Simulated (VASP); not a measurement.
# Ionic threshold (EDIFFG) for one kind of calculation, shortest distances from each atom, periodic images included against energy

VASP 6.6.1, relaxation of the atoms with PBEsol. Wanted: energy within 2 meV/atom; shortest distances from each atom, periodic images included within 0.005 Å.

For each material the setting was tightened step by step while the others stayed fixed. A value counts as enough if it and every tighter one keep the quantity within half of the tolerance of the tightest run.

| Material | Energy: ionic threshold (EDIFFG) | Shortest distances from each atom, periodic images included: ionic threshold (EDIFFG) |
|---|---|---|
| La₂O₃ (P1) | ≤ -0.1 | -0.01 |
| BBrCl₂ (molecule in box) | ≤ -0.1 | -0.05 |
| MoS₂ (sheet) | ≤ -0.1 | -0.05 |
| CdS (P1) | ≤ -0.1 | -0.02 |
| WS₂ (P1) | ≤ -0.1 | -0.05 |
| BaTiO₃ (P1) | ≤ -0.1 | -0.02 |

A ≤ means that even the loosest run tried was enough; a > means that the value before the tightest run was still off, so the need isn't settled.

In 6 of the 6 materials the shortest distances from each atom, periodic images included asks for a tighter value than the energy.

Space groups are those of the cells as run; some cells were distorted on purpose.

Cost: 6 timed runs behind this (PBEsol relaxation; inputs of 3 to 6 atoms) took 34 min to 3 h of wall time each (median 63 min), on 1 to 8 MPI ranks of various Intel Xeon processors. Launch command of the longest: `mpirun -np 1 vasp_gam > vasp.out`. The hosts were shared, so the times are rough.
